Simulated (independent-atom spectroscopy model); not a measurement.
## Ca₂NCl: X-ray fluorescence

Material: Ca₂NCl, density 2.825 g/cm³ (from a DFT-relaxed cell). Calculated with the Sherman equation for a thick sample under monochromatic light: primary fluorescence only, ideal detector. Only a fixed set of main lines is modelled (Kα, Kβ; from Sc Lℓ, Lη, Lα, Lβ1-4,6,15, Lγ1-3; from Gd Mα and Mβ, which are rough), and Siegbahn partners within 80 eV are merged at their weighted mean. Lines under 1 keV or 0.3 % are left out.

Input settings:

```yaml
task: "xrf"
elements: ["Ca", "N", "Cl"]
counts: [2, 1, 1]
density: 2.825   # g/cm^3
photon_energy: 59.54   # keV
incidence_angle: 90   # deg
take_off_angle: 30   # deg
```

Conditions: 59.54 keV photons, incidence 90°, take-off 30° from the surface.

```tsv
energy (keV)	assignment	relative intensity	depth (μm)
2.622	Cl Kα1,2	16.1	5.5
2.816	Cl Kβ1,3	1.6	6.7
3.690	Ca Kα1,2	100.0	5.1
4.013	Ca Kβ1,3	15.9	6.5
```

The depth is the 1/e sampling depth of each line in this geometry.

No peak is listed for N: its lines are not excited, lie outside the range or fall under the cut.
